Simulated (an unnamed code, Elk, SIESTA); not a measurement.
**One calculation of Bi2Te3, 7 ways**

```
Bi Te
1.0
     2.19300    1.26613   10.16567
    -2.19300    1.26613   10.16567
     0.00000   -2.53226   10.16567
Bi Te
2 3
Direct
  0.60000 0.60000 0.60000
  0.40000 0.40000 0.40000
  0.79050 0.79050 0.79050
  0.20950 0.20950 0.20950
  0.00000 0.00000 0.00000
```

Alike in all runs: task band structure; functional PBE; k mesh 7 × 7 × 7; occupations fermi-dirac, width 0.05 eV; no spin polarisation; no spin-orbit coupling. Pressure is positive in compression and, in plane waves, holds the error of the finite cutoff, which the unnamed code's Pulay term estimates and takes out. Gaps are the smaller of the mesh's and the band path's.

```json
{"program and potentials": "SIESTA, files PseudoDojo sr-pbe-0.4.1-standard, DZP (energy shift 0.003 Ry; two zetas on semicore shells)", "plane-wave cutoff (eV)": "-", "notes": "atomic basis; 15.6 valence electrons an atom on average", "band gap (eV)": "0.27", "pressure (GPa)": "2.69", "largest force (eV/Å)": "0.177"}
{"program and potentials": "SIESTA, files PseudoDojo sr-pbe-0.4.1-standard, TZP (energy shift 0.003 Ry; two zetas on semicore shells)", "plane-wave cutoff (eV)": "-", "notes": "atomic basis; 15.6 valence electrons an atom on average", "band gap (eV)": "0.25", "pressure (GPa)": "2.68", "largest force (eV/Å)": "0.157"}
{"program and potentials": "unnamed code, SPMS NC", "plane-wave cutoff (eV)": "680", "notes": "15.6 valence electrons an atom on average; Pulay term of +0.08 GPa included", "band gap (eV)": "0.28", "pressure (GPa)": "1.98", "largest force (eV/Å)": "0.021"}
{"program and potentials": "unnamed code, unnamed-code PAW (files of its older set among them)", "plane-wave cutoff (eV)": "640", "notes": "18.8 valence electrons an atom on average", "band gap (eV)": "0.29", "pressure (GPa)": "1.94", "largest force (eV/Å)": "0.039"}
{"program and potentials": "Elk, all-electron APW+lo", "plane-wave cutoff (eV)": "-", "notes": "-", "band gap (eV)": "0.28", "pressure (GPa)": "-", "largest force (eV/Å)": "0.002"}
{"program and potentials": "SIESTA, files PseudoDojo sr-pbe-0.4.1-standard, SZP (energy shift 0.02 Ry)", "plane-wave cutoff (eV)": "-", "notes": "atomic basis; 15.6 valence electrons an atom on average", "band gap (eV)": "0.27", "pressure (GPa)": "-0.89", "largest force (eV/Å)": "0.656"}
{"program and potentials": "unnamed code, all-electron LAPW, scalar-relativistic", "plane-wave cutoff (eV)": "-", "notes": "-", "band gap (eV)": "0.29", "pressure (GPa)": "1.92", "largest force (eV/Å)": "0.041"}
```

Force on atom 3 (Te), eV/Å:

| program and potentials | x | y | z |
| --- | --- | --- | --- |
| SIESTA, files PseudoDojo sr-pbe-0.4.1-standard, DZP (energy shift 0.003 Ry; two zetas on semicore shells) | 0.000 | 0.000 | 0.177 |
| SIESTA, files PseudoDojo sr-pbe-0.4.1-standard, TZP (energy shift 0.003 Ry; two zetas on semicore shells) | 0.000 | 0.000 | 0.157 |
| unnamed code, SPMS NC | 0.000 | 0.000 | -0.018 |
| unnamed code, unnamed-code PAW (files of its older set among them) | 0.000 | 0.000 | -0.039 |
| SIESTA, files PseudoDojo sr-pbe-0.4.1-standard, SZP (energy shift 0.02 Ry) | 0.000 | 0.000 | 0.656 |
| unnamed code, all-electron LAPW, scalar-relativistic | 0.000 | 0.000 | -0.041 |

The band gap spans 0.25 (SIESTA, files PseudoDojo sr-pbe-0.4.1-standard, TZP (energy shift 0.003 Ry; two zetas on semicore shells)) to 0.29 eV (unnamed code, unnamed-code PAW (files of its older set among them)), with all-electron results at 0.28 to 0.29. The pressure spans -0.89 (SIESTA, files PseudoDojo sr-pbe-0.4.1-standard, SZP (energy shift 0.02 Ry)) to 2.69 GPa (SIESTA, files PseudoDojo sr-pbe-0.4.1-standard, DZP (energy shift 0.003 Ry; two zetas on semicore shells)), with all-electron results at 1.92. The pressure on the cell as given of SIESTA, files PseudoDojo sr-pbe-0.4.1-standard, SZP (energy shift 0.02 Ry) lies far from the others; the cause wasn't traced. Spin-orbit coupling, left out here, moves the band edges of heavy atoms. Rows in atomic bases carry the error of their basis and grid, which can be large.

The functional is the same throughout but for its coding, so the spread measures potentials, basis and numerics; runs on potential files found faulty are left out.

Wall time of the runs with 5 atoms in the input, where recorded: PBE band structure in the unnamed code (3 runs), 34 to 70 s each on 2 to 4 threads. They ran on various AMD EPYC, Arm Neoverse and Intel Xeon processors. The hosts were shared, so the times are rough. The unnamed code was a development build.
